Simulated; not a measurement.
**LiPb under pressure: fit and missing row**

LiPb, Pm-3m, a = 3.545 Å. The structure is a COD entry; whether it is the stable form wasn't checked. The program: r2SCAN, PAW, 500 eV, Γ-centred 12×12×12 mesh on 2 atoms, Gaussian smearing 0.10 eV; no spin polarisation. Cell and atoms are relaxed at each pressure, and no other structure is tried, so the rows at high pressure may lie past a change of phase.

```tsv
V (Å³/atom)	P (GPa)
11.835	90.00
13.705	49.99
15.861	25.05
17.982	12.02
20.304	4.00
?	0.99
22.271	0.00
22.953	-1.00
```

Problem. Take V0 = 22.271 Å³/atom, fit the third-order Birch–Murnaghan form to the other rows, and predict the missing volume.

Solution. With the Eulerian strain f = ½[(V0/V)^(2/3) − 1] and y = P/[3f(1 + 2f)^(5/2)], the form is the line y = B0 + 1.5 B0 (B0′ − 4) f. Rows (f, y): 0.26211, 39.9; 0.19110, 38.8; 0.12696, 37.4; 0.07664, 36.6; 0.03179, 36.0; -0.00995, 35.2. Means f = 0.1131, y = 37.317; Σ(Δf)² = 0.05156, ΣΔfΔy = 0.8954; the slope is their ratio. y = 35.35 + 17.37 f GPa, so B0 = 35.4 GPa and B0′ = 4 + 2 × (17.37)/(3 × 35.35) = 4.33. P = 0.99 GPa is met at f = 0.00889 (y = 35.50), so V = V0 (1 + 2f)^(−3/2) = 21.690 Å³/atom. The run gave 21.692 Å³/atom, so the fit is 0.002 Å³/atom too low, within the rms miss on the fitted rows (0.009 Å³/atom).

The mesh isn't the same in all rows (12×12×12, 14×14×14). Spin–orbit coupling is left out, which can shift energies with elements as heavy as these.

Time and hardware: 8 of the runs behind this (inputs of 2 atoms) took 34 to 82 s of wall time each (median 53 s), on one thread of Arm Neoverse V1. For example: r2SCAN cell relaxation, 82 s. Launch command: `dft run input.yaml --threads 1 --pin off --max-ram 2560MiB --backend cpu --events-out ev --progress --plain --runs-dir out`. The hosts were shared with other jobs. The program was a development build.
